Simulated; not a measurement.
NiPt under changes of volume

One of the cells (13.139 Å³/atom); the others are scaled copies at fixed shape and fractional positions:

```
Pt Ni
1.0
     2.70994    0.00000    0.00000
     0.00000    2.70994    0.00000
     0.00000    0.00000    3.57832
Pt Ni
1 1
Cartesian
  0.0000 0.0000 0.0000
  1.3550 1.3550 1.7892
```

The cell comes from a database or a generator and needn't be the stable form of this composition.

| Property | Result |
| --- | --- |
| Program | unnamed code |
| Functional | r2SCAN |
| Potentials or basis | built-in PAW |
| Cutoff | 500 eV (not typed: the program's choice for these potentials) |
| k mesh | 10 × 10 × 8 |
| Occupations | fermi-dirac, width 0.05 eV |
| Spin | collinear spin, ferromagnetic start |
| Starting moments | [0.0, 1.0] μB |

| volume (Å³/atom) | energy over the lowest point (meV/atom) | pressure (GPa) | moment (μB per cell) |
| --- | --- | --- | --- |
| 12.351 | 37.73 | 16.6 | 1.26 |
| 12.614 | 15.89 | 10.3 | 1.30 |
| 12.876 | 3.66 | 4.8 | 1.34 |
| 13.139 | 0.00 | -0.2 | 1.36 |
| 13.402 | 3.96 | -4.5 | 1.39 |
| 13.665 | 14.67 | -8.4 | 1.41 |
| 13.928 | ? | ? | ? |

Problem. What does the run at 13.928 Å³/atom give?

Solution. Energy over the lowest point 31.31 meV/atom; pressure -11.8 GPa; moment 1.42 μB per cell.

Worked out: A Birch-Murnaghan fit of order 3 (a polynomial in V^(-2/3)) to the other rows has its minimum at 13.13 Å³/atom with B0 = V·E''(V) = 233 GPa and B' = 4.9 at fixed shape and positions, which overstates the stiffness. It gives 31.43 meV/atom at 13.928 Å³/atom, against the run's 31.31, and -dE/dV = -11.9 GPa, against -11.8. A parabola through the other rows of the moment, of slope 0.0463 μB per Å³/atom there, extrapolates to 1.42 μB, against the run's 1.42.

Energies are extrapolated to zero smearing.

Caveats: the magnetic or orbital state may not be the lowest; the PAW data sets come from PBE, with cores solved anew for the run's functional, which leaves a small shift of forces and pressure.

Run times: 6 of the runs behind this (r2SCAN single point; inputs of 2 atoms) took 35 to 44 s of wall time each (median 38 s), on one thread of Intel Xeon at 2.3 GHz. Launch command: `dft run input.yaml --threads 1 --pin off --max-ram 3584MiB --backend cpu --events-out ev --progress --plain --runs-dir out`. The hosts were shared, so the times are rough. The program was a development build.
